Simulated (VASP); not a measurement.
Runs of VASP 6.6.1 on MoSe2. The cell holds a slab with vacuum, 3 atoms: a = 3.288 Å, b = 3.288 Å, c = 21.225 Å, α = 90.00°, β = 90.00°, γ = 120.00°. 

```tsv
task	level	potentials or basis	cell	cutoff (eV)	by perturbation theory	dipole correction	gap on the mesh (eV)	relaxed volume (Å³/atom)
relaxation of cell and atoms	PBE+D3(BJ)	VASP PAW PBE potentials, release 64 (Se, Mo_sv)	relaxed	600	-	-	1.55	66.09
relaxation of cell and atoms	PBE	VASP PAW PBE potentials, release 64 (Se, Mo_sv)	relaxed	600	-	-	(a)	67.55
band structure	PBE+D3(BJ)	VASP PAW PBE potentials, release 64 (Se, Mo_sv)	P-6m2, 66.05 Å³/atom	520	-	yes	1.55	-
relaxation of cell and atoms	LDA	VASP PAW LDA potentials, release 64 (Se, Mo_sv)	relaxed	600	-	-	1.63	-
```

Alike in all rows: no spin polarisation; k mesh 12 × 12 × 1; smearing gaussian 0.03 eV.

**Question.** Fill in the values left out.

**Answer.** (a) 1.45.

Caveats: the relaxation stopped at its first step, so nothing moved (some runs).

A k mesh can miss the band edges, and the runs leave out spin-orbit coupling on Mo, Se.

Wall times with 3 atoms in the input: PBE+D3(BJ) cell relaxation, 92 s on 4 MPI ranks; LDA cell relaxation, 2.2 min on one MPI rank; PBE+D3(BJ) band structure, 3.1 min on one MPI rank; PBE cell relaxation, 5.3 min on one MPI rank. They ran on various Intel Xeon processors. This isn't a like-for-like benchmark. The hosts were shared with other jobs.
